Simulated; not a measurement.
A relaxation computed with an electronic-structure code, from input to last step.

```yaml
crystal:
  lattice:
    - [5.1299998608, 0.0, 0.0]
    - [-2.5649999304, 4.4427102009, 0.0]
    - [0.0, 0.0, 4.74]
  atoms:
    - { symbol: Ti, position: [0.333, 0.0, 0.25] }
    - { symbol: Ti, position: [0.0, 0.333, 0.25] }
    - { symbol: Ti, position: [0.667, 0.667, 0.25] }
    - { symbol: Ti, position: [0.0, 0.667, 0.75] }
    - { symbol: Ti, position: [0.667, 0.0, 0.75] }
    - { symbol: Ti, position: [0.333, 0.333, 0.75] }
    - { symbol: O, position: [0.0, 0.0, 0.0] }
basis:
  ecutwfc: 420
kpoints:
  mp_grid: { grid: [6, 6, 4] }
hamiltonian:
  xc: pbe
scf:
  occupations: { method: gaussian, width: 0.1 }
  lower_state_search: "off"
output:
  forces: true
  stress: true
  eigenvalues: true
relax:
  adjacent_minimum: "off"
  f_tol: 0.04
  max_steps: 70
  cell: { stress_tol: 0.4 }
```

```bash
dft run input.yaml --threads 1 --pin off --max-ram 2560MiB --backend cpu --events-out ev --progress --plain --runs-dir out
```

Level of theory: DFT PBE, scalar-relativistic, plane waves, PAW.

Of 5 frames 4 are shown, positions in Å and forces in eV/Å; the SCF threshold varies from step to step. Steps run on the plane waves of an earlier cell, with a Pulay correction in the pressure. The basis is chosen afresh for the last frame, the zero of the energies, and at times for earlier ones too; energy and pressure step there, also at an unchanged geometry.

```xyz
7
Lattice="5.1300 0.0000 0.0000 -2.5650 4.4427 0.0000 0.0000 0.0000 4.7400" Properties=species:S:1:pos:R:3:forces:R:3 pbc="T T T" step=1 free_energy_over_end_meV_per_atom=10.82 pressure_GPa=-0.27
Ti    1.7083    0.0000    1.1850   -0.0640    0.0000    0.4976
Ti   -0.8541    1.4794    1.1850    0.0320   -0.0554    0.4976
Ti    1.7109    2.9633    1.1850    0.0320    0.0554    0.4976
Ti   -1.7109    2.9633    3.5550   -0.0320    0.0554   -0.4976
Ti    3.4217    0.0000    3.5550    0.0640    0.0000   -0.4976
Ti    0.8541    1.4794    3.5550   -0.0320   -0.0554   -0.4976
O     0.0000    0.0000    0.0000    0.0000    0.0000    0.0000
7
Lattice="5.1173 0.0000 0.0000 -2.5586 4.4317 0.0000 0.0000 0.0000 4.6645" Properties=species:S:1:pos:R:3:forces:R:3 pbc="T T T" step=2 free_energy_over_end_meV_per_atom=9.79 pressure_GPa=2.97
Ti    1.6803    0.0000    1.2360    0.3017    0.0000   -0.3399
Ti   -0.8401    1.4551    1.2360   -0.1508    0.2613   -0.3399
Ti    1.7185    2.9765    1.2360   -0.1508   -0.2613   -0.3399
Ti   -1.7185    2.9765    3.4285    0.1508   -0.2613    0.3399
Ti    3.4370    0.0000    3.4285   -0.3017    0.0000    0.3399
Ti    0.8401    1.4551    3.4285    0.1508    0.2613    0.3399
O     0.0000    0.0000    0.0000    0.0000    0.0000    0.0000
7
Lattice="5.1103 0.0000 0.0000 -2.5552 4.4257 0.0000 0.0000 0.0000 4.7609" Properties=species:S:1:pos:R:3:forces:R:3 pbc="T T T" step=3 free_energy_over_end_meV_per_atom=0.13 pressure_GPa=-0.11
Ti    1.6921    0.0000    1.2332    0.0231    0.0000    0.0609
Ti   -0.8461    1.4654    1.2332   -0.0116    0.0200    0.0609
Ti    1.7091    2.9603    1.2332   -0.0116   -0.0200    0.0609
Ti   -1.7091    2.9603    3.5277    0.0116   -0.0200   -0.0609
Ti    3.4182    0.0000    3.5277   -0.0231    0.0000   -0.0609
Ti    0.8461    1.4654    3.5277    0.0116    0.0200   -0.0609
O     0.0000    0.0000    0.0000    0.0000    0.0000    0.0000
7
Lattice="5.1122 0.0000 0.0000 -2.5561 4.4273 0.0000 0.0000 0.0000 4.7496" Properties=species:S:1:pos:R:3:forces:R:3 pbc="T T T" step=5 free_energy_over_end_meV_per_atom=0.00 pressure_GPa=0.07
Ti    1.6939    0.0000    1.2337   -0.0031    0.0000    0.0115
Ti   -0.8470    1.4670    1.2337    0.0015   -0.0027    0.0115
Ti    1.7091    2.9603    1.2337    0.0015    0.0027    0.0115
Ti   -1.7091    2.9603    3.5159   -0.0015    0.0027   -0.0115
Ti    3.4183    0.0000    3.5159    0.0031    0.0000   -0.0115
Ti    0.8470    1.4670    3.5159   -0.0015   -0.0027   -0.0115
O     0.0000    0.0000    0.0000    0.0000    0.0000    0.0000
```

It took 47 s on 1 thread of Intel(R) Xeon(R) Platinum 8259CL CPU @ 2.50GHz (Skylake/Cascade Lake), on a shared host, peak memory 0.48 GiB.

The k mesh is coarse. Spin polarisation was left out, and a magnetic state may lie lower.